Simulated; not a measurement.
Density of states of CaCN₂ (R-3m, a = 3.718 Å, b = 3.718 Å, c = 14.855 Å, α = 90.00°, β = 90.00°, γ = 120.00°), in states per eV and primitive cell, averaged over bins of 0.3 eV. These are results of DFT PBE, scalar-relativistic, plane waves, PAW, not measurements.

Settings: cutoff 420 eV, Γ-centred mesh 9×9×9 on the computed 4-atom cell, Gaussian smearing of 0.02 eV; no spin polarisation.

The cell is relaxed at this level. The states (both spins) are summed by tetrahedra on a 14×14×14 mesh at the self-consistent density. Energies are bin centres; the table starts no lower than −8 eV and ends at 6 eV, or lower where the solved bands end.

The gap is 3.59 eV at this level, with the zero inside it.

```csv
E − E_F (eV),total,N 2p,C 2p,N 2s,Ca 4s
-7.90,0.54,0.29,0.00,0.12,0.08
-7.60,1.17,0.63,0.02,0.28,0.13
-7.30,4.03,2.17,0.10,1.22,0.17
-7.00,1.22,0.65,0.18,0.27,0.05
-6.70,4.36,2.27,1.64,0.24,0.09
-6.40,2.15,1.15,0.77,0.14,0.04
-6.10,7.61,4.46,2.27,0.63,0.06
-5.80,4.93,2.92,1.43,0.45,0.01
-5.50,0.55,0.36,0.05,0.12,0.00
-5.20,0.02,0.01,0.00,0.00,0.00
-4.90,0.00,0.00,0.00,0.00,0.00
-4.60,0.00,0.00,0.00,0.00,0.00
-4.30,0.00,0.00,0.00,0.00,0.00
-4.00,0.00,0.00,0.00,0.00,0.00
-3.70,0.00,0.00,0.00,0.00,0.00
-3.40,0.38,0.34,0.00,0.00,0.02
-3.10,1.79,1.63,0.01,0.02,0.07
-2.80,3.94,3.69,0.01,0.03,0.04
-2.50,5.13,4.85,0.01,0.01,0.01
-2.20,1.75,1.68,0.00,0.00,0.00
-1.90,0.34,0.33,0.00,0.00,0.00
-1.60,0.00,0.00,0.00,0.00,0.00
-1.30,0.00,0.00,0.00,0.00,0.00
-1.00,0.00,0.00,0.00,0.00,0.00
-0.70,0.00,0.00,0.00,0.00,0.00
-0.40,0.00,0.00,0.00,0.00,0.00
-0.10,0.00,0.00,0.00,0.00,0.00
0.20,0.00,0.00,0.00,0.00,0.00
0.50,0.00,0.00,0.00,0.00,0.00
0.80,0.00,0.00,0.00,0.00,0.00
1.10,0.00,0.00,0.00,0.00,0.00
1.40,0.00,0.00,0.00,0.00,0.00
1.70,0.00,0.00,0.00,0.00,0.00
2.00,0.10,0.00,0.00,0.02,0.05
2.30,0.70,0.07,0.10,0.03,0.11
2.60,1.96,0.24,0.31,0.04,0.15
2.90,3.51,0.42,0.51,0.04,0.18
3.20,2.11,0.31,0.42,0.02,0.08
3.50,3.13,0.55,0.72,0.03,0.11
3.80,3.60,0.71,0.92,0.05,0.16
4.10,3.85,0.52,0.64,0.06,0.28
4.40,3.76,0.35,0.40,0.10,0.36
4.70,4.19,0.42,0.44,0.09,0.28
5.00,4.33,0.43,0.45,0.07,0.21
5.30,4.23,0.41,0.41,0.06,0.15
5.60,1.64,0.14,0.13,0.05,0.12
```

The columns after the total are the main Löwdin projections on the occupied valence shells of the potentials; 2 others are left out. The rest of the total lies in those, in shells that are empty in the free atom, which aren't projected, and between the atoms.

Cost: 1 run of about 1.5 core-minutes, on Arm Neoverse N1 (shared hosts).